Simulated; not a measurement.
**NbW: the effect of functional**

Crystal: NbW.

```
W Nb
1.0
     1.62814   -2.28868    0.00000
     1.62814    2.28868    0.00000
     0.00000    0.00000    4.62895
W Nb
1 1
Direct
  0.50000 0.50000 0.50000
  0.00000 0.00000 0.00000
```

The cell comes from a database or a generator and needn't be the stable form of this composition.

The cell isn't the ideal one: volume scaled by 1.02.

Alike in all runs:

```yaml
Program: an electronic-structure code
Task: single point
Potentials_or_basis: built-in PAW
k_mesh: 10 × 10 × 6
Occupations: fermi-dirac, width 0.05 eV
Spin: no spin polarisation
```

Problem. One run gave: pressure -15.5 GPa. Which functional did it use?
A. r2SCAN
B. PBEsol
C. LDA

Solution. C.

| functional | cutoff | pressure (GPa) |
| --- | --- | --- |
| LDA | 420 eV (not typed: the program's choice for these potentials) | -15.5 |
| PBEsol | 420 eV (not typed: the program's choice for these potentials) | -11.0 |
| r2SCAN | 500 eV (not typed: the program's choice for these potentials) | -6.6 |

Caveats: the PAW data sets come from PBE, with cores solved anew for the run's functional, which leaves a small shift of forces and pressure.

Runs at the PBE level aren't shown here.

Wall times with 2 atoms in the input: PBEsol single point, 3.4 s; LDA single point, 4 s; r2SCAN single point, 7.5 s. They ran on one thread of Intel Xeon at 2.3 GHz. Each time covers all that its run computed. The hosts were shared, and the program was a development build.
